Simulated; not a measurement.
**TlBiTe$_{2}$: from a migration barrier to a jump rate**

Theory: DFT PBE, scalar-relativistic, plane waves, PAW. Settings: plane waves to 420 eV, k-mesh 3×3×4 (Γ-centred), Gaussian smearing 0.05 eV. Spin–orbit coupling is left out, which can shift energies with elements as heavy as these. No spin polarisation.

In a supercell of 16 sites an atom of Bi jumps into a neighbouring Bi vacancy, a = 4.58 Å from site to site in the perfect crystal, in a neutral cell. The half-way point, relaxed in its symmetry, lies 0.423 eV above the relaxed vacancy. Take it as the barrier; the order of the saddle wasn't checked, and the cell is small.

With an assumed attempt frequency of 10¹³ s⁻¹, how often does the jump happen, and how fast does the vacancy diffuse?

Transition-state theory gives Γ = ν exp(−E/k_BT), and one such jump direction contributes Γa²/6 to the vacancy's diffusion coefficient averaged over directions:

```
T (K) E/k_BT      Γ (1/s)  Γa²/6 (cm²/s)
  300    16.4   7.9 × 10^5   2.8 × 10^-10
  600     8.2   2.8 × 10^9    9.8 × 10^-7
 1000     4.9  7.4 × 10^10    2.6 × 10^-5
 1500     3.3  3.8 × 10^11    1.3 × 10^-4
```

The rate reaches one jump a second at T = E/(k_B ln 10¹³) = 164 K. The number of equivalent jumps multiplies D if they link up through the crystal; a hop between two sites alone gives no long-range diffusion, which then waits on a higher barrier. In either case the atoms' own diffusion carries the vacancy concentration and a correlation factor besides. Rows above the melting point are formal, and so are rows where E/k_BT falls under about 3, since the theory needs rare jumps.

How much does an error of 0.1 eV in the barrier matter?

It multiplies the rate by exp(0.1 eV/k_BT): 48 at 300 K and 3.2 at 1000 K, more than the usual doubt about ν at low temperature.

Cost: 2 runs of about 41 core-minutes in all, on Arm Neoverse V1 (shared hosts).